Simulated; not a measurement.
TaS2, 3 atoms in the cell. It takes space group R3m (No. 160, trigonal). The conventional cell has a = 3.338 Å, b = 3.338 Å, c = 18.985 Å, α = 90.00°, β = 90.00°, γ = 120.00°. Ta (site symmetry 3m) has 6 S at 2.47 Å as nearest neighbours. S (site symmetry 3m) has 3 Ta at 2.47 Å as nearest neighbours. S (site symmetry 3m) is surrounded by 3 Ta at 2.47 Å. Measurements of this composition are mostly on another form, of space group No. 194.

| Property | Result |
| --- | --- |
| Program | unnamed code |
| Task | band structure |
| Functional | HSE06 |
| Potentials or basis | built-in PAW |
| Cutoff | 420 eV (not typed: the program's choice for these potentials) |
| k mesh | 5 × 5 × 5 |
| Occupations | fermi-dirac, width 0.05 eV |
| Spin | no spin polarisation |
| Path | [["G", "L", "B1"], ["B", "Z", "G", "X"], ["Q", "F", "P1", "Z"], ["L", "P"]] |
| Points for each segment of the path | 4 |

Hardware: 1 × NVIDIA H100 80GB HBM3 with 2 threads of AMD EPYC 7R13 Processor (Zen 3), on a shared host.

Question: How long does it take, and how much memory?

Answer: Wall time 72 s on 1 × NVIDIA H100 80GB HBM3 with 2 threads of AMD EPYC 7R13 Processor (Zen 3), with other jobs on the host, peak memory 2.6 GiB. Counts: scf iterations 23, plane waves 1215, k points 19, bands 20.
